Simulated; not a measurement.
MnH₂O₂: which magnetic state is lowest?

These are results of DFT PBE+U, scalar-relativistic, plane waves, PAW, not measurements.

```
Mn H O
1.0
     3.25000    0.00000    0.00000
    -1.62500    2.81458    0.00000
     0.00000    0.00000    4.48000
Mn H O
1 2 2
Direct
  0.00000 0.00000 0.00000
  0.33333 0.66667 0.44600
  0.66667 0.33333 0.55400
  0.33333 0.66667 0.22600
  0.66667 0.33333 0.77400
```

| Quantity | Value |
| --- | --- |
| plane-wave cutoff | 420 eV |
| Γ-centred k-mesh | 12×12×8 |
| occupation rule | Gaussian smearing, 0.05 eV |
| U_eff on Löwdin-orthogonalised atomic d orbitals | Mn 6 eV |
| list of starting moments (μB, in atom order) | 4 0 0 0 0 |
| check for lower electronic states after the SCF | on |

All runs keep this geometry, which isn't relaxed for the lowest state (largest force there 1.838 eV/Å, pressure 14.9 GPa); relaxing each order can shift differences of a few meV. A propagation vector, in units of the reciprocal vectors, doubles the cell, which takes an equally dense mesh. Site moments are spin moments in atom-centred spheres that scale with the neighbour distance. The states are those that the runs reached from these starts; a lower one can exist.

Question: Order the starts by the energy of the state that they reach, lowest first.
A. antiferromagnetic, doubled cell, propagation vector (0, 1/2, 0)
B. ferromagnetic

Answer: A (0.00 meV/atom), B (1.25 meV/atom).

```csv
start,ends,energy above lowest (meV/atom),site moments (μB),gap on mesh (eV),P (GPa)
ferromagnetic,ferromagnetic,1.25,Mn +4.23,1.83,15.1
"antiferromagnetic, doubled cell, propagation vector (0, 1/2, 0)",antiferromagnetic,0.00,"Mn +4.22, Mn -4.22",2.32,14.9
```

Cost: 2 runs of about 1.9 core-minutes in all, on Intel Xeon (Ice Lake) (shared hosts).